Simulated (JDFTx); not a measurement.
HgS under changes of volume

One of the cells (21.736 Å³/atom); the others are scaled copies at fixed shape and fractional positions:

```
CELL_PARAMETERS angstrom
0.00000 2.79076 2.79076
2.79076 0.00000 2.79076
2.79076 2.79076 0.00000
ATOMIC_POSITIONS crystal
Hg 0.00000 0.00000 0.00000
S 0.50000 0.50000 0.50000
```

Measurements of this composition are mostly on another form, of space group No. 152.

| Quantity | Value |
| --- | --- |
| Program | JDFTx 1.7.0 (patched build) |
| Functional | RPBE |
| Potentials or basis | PseudoDojo-SR-PBE-0.5-standard |
| Cutoff | 898 eV |
| Density cutoff | 7184 eV |
| k mesh | 8 × 8 × 8 |
| Occupations | fermi-dirac, width 0.05 eV |
| Spin | no spin polarisation |

```csv
volume (Å³/atom),energy over the lowest point (meV/atom),pressure (GPa)
20.431,34.03,6.4
20.866,19.23,4.6
21.301,8.96,3.0
21.736,2.70,1.6
22.170,0.00,0.4
22.605,?,?
23.040,3.66,-1.6
```

**Question.** What does the run at 22.605 Å³/atom give?

**Answer.** Energy over the lowest point 0.45 meV/atom; pressure -0.7 GPa.

Worked out: A Birch-Murnaghan fit of order 3 (a polynomial in V^(-2/3)) to the other rows has its minimum at 22.32 Å³/atom with B0 = V·E''(V) = 57 GPa and B' = 5.2. It gives 0.44 meV/atom at 22.605 Å³/atom, against the run's 0.45, and -dE/dV = -0.7 GPa, against -0.7.

Energies are extrapolated to zero smearing.

Caveats: the potentials were made for another functional, which shifts forces and pressure.

Timing: 7 timed runs behind this (RPBE equation of state; inputs of 2 atoms) took 71 to 76 s of wall time each (median 76 s), on one thread of Arm Neoverse V1. Launch command: `jdftx -c 1 -i HgS.in -o HgS.out`. The hosts were shared, so the times are rough.
